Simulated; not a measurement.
**RbGdS2: from the start to rest**

Wanted: the geometry at rest of RbGdS2 (a crystal from a database, its volume scaled a little), relaxing cell and atoms, and its electronic structure there.

Method: DFT, PBE, spin-orbit coupling, plane waves, PAW.

### 1 The cell

Symmetry: R-3m, No. 166, trigonal system. Conventional cell: a = 4.054 Å, b = 4.054 Å, c = 22.632 Å, α = 90.00°, β = 90.00°, γ = 120.00°. Around Rb (site symmetry -3m) lie 6 S at 3.27 Å. Gd (site symmetry -3m) has 6 S at 2.77 Å as nearest neighbours. S (site symmetry 3m) is surrounded by 3 Gd at 2.77 Å and 3 Rb at 3.27 Å.

Structure file:

```
Rb Gd S
1.0
     2.02700    1.17030    7.54415
    -2.02700    1.17030    7.54415
     0.00000   -2.34059    7.54415
Rb Gd S
1 1 2
Direct
  0.00000 0.00000 0.00000
  0.50000 0.50000 0.50000
  0.23240 0.23240 0.23240
  0.76760 0.76760 0.76760
```

The first density is read from a saved solution for the starting cell.

### 2 The relaxation

Input file input.yaml:

```yaml
crystal:
  lattice:
    - [2.02700427, 1.17029853, 7.54414568]
    - [-2.02700427, 1.17029853, 7.54414568]
    - [0.0, -2.34058716, 7.54414568]
  atoms:
    - { symbol: Rb, position: [0.0, 0.0, 0.0] }
    - { symbol: Gd, position: [0.5, 0.5, 0.5], spin: 7, spin_axis: [0.0, -0.29632, 0.95509] }
    - { symbol: S, position: [0.2324, 0.2324, 0.2324] }
    - { symbol: S, position: [0.7676, 0.7676, 0.7676] }
kpoints:
  mp_grid: { grid: [5, 5, 5], shift: [0, 0, 0] }
magnetization:
  noncollinear: true
  spin_orbit: true
scf:
  occupations: { method: fermi_dirac }
  lower_state_search: "off"
hamiltonian:
  pseudopotentials: { kind: paw_fr }
  xc: pbe
basis:
  ecutwfc: 420
  fft_grid_basis: typed
relax:
  max_steps: 60
  cell: { p_target: 0.0 }
output:
  forces: true
  stress: true
  eigenvalues: true
  bader: true
  populations: true
  elf: true
  write_potential: true
  volumetric_format: npy
  dos:
    e_range: [-12, 8]
    de: 0.05
    projected: { site_lists: { Gd: [Gd], Rb: [Rb], S: [S] } }
    method: { smearing: { sigma: 0.1, scheme: gaussian } }
checkpoint:
  read: saved_state
```

The run is started by

```bash
$ dft run input.yaml --threads 2 --pin off --max-ram 2560MiB --backend cpu --events-out ev --progress --plain --runs-dir out
```

**Question.** What will these runs give? Wanted: moves; energy gained; largest move; cell; volume; pressure at the end; gap; least direct gap; Bader charges.

**Answer**, as computed:

```
                            quantity                                                                      value
                               moves                                                                          3
                       energy gained                                                              11.6 meV/atom
                        largest move                                                                 0.03 Å (S)
space group (0.01 Å), before / after                                                                R-3m / R-3m
                                cell  a = 8.039 Å, b = 8.039 Å, c = 8.039 Å, α = 29.77°, β = 29.77°, γ = 29.77°
                              volume                                                     28.36 Å³/atom (+5.7 %)
                 pressure at the end                                                                   0.02 GPa
                          gap (mesh)                                                          1.56 eV, indirect
                    least direct gap                                                                    1.62 eV
                       Bader charges                                              Rb +0.78, Gd +1.86, S -1.32 e
                          net moment                                                           6.95 μB per cell
                      largest moment                                                6.91 μB on Gd (Bader basin)
```

What this shows: The volume grew by 5.7 %, and the largest move of an atom is 0.03 Å apart from the change of the cell; the energy fell by 11.6 meV per atom. It is gapped: 1.56 eV, with the least direct gap at 1.62 eV; within 0.7 eV of the edges the states project mainly on S p (90 %) below and Gd f (95 %) above. By Bader's partition Gd gives up most (+1.86 e) and S takes most (-1.32 e). The one magnetic atom, Gd, carries 6.91 μB, and a cell this small cannot hold opposed moments.

Caveats: an open f shell without a U or exact exchange, whose levels then sit too near the Fermi level; one start, so the state may not be the lowest.

Timing: the run behind this (4 atoms in its input) took 4.8 min of wall time on 2 threads of Intel Xeon Platinum 8259CL (Skylake/Cascade Lake), with a peak memory of 1.2 GiB. The host was shared with other jobs. The program was a development build.
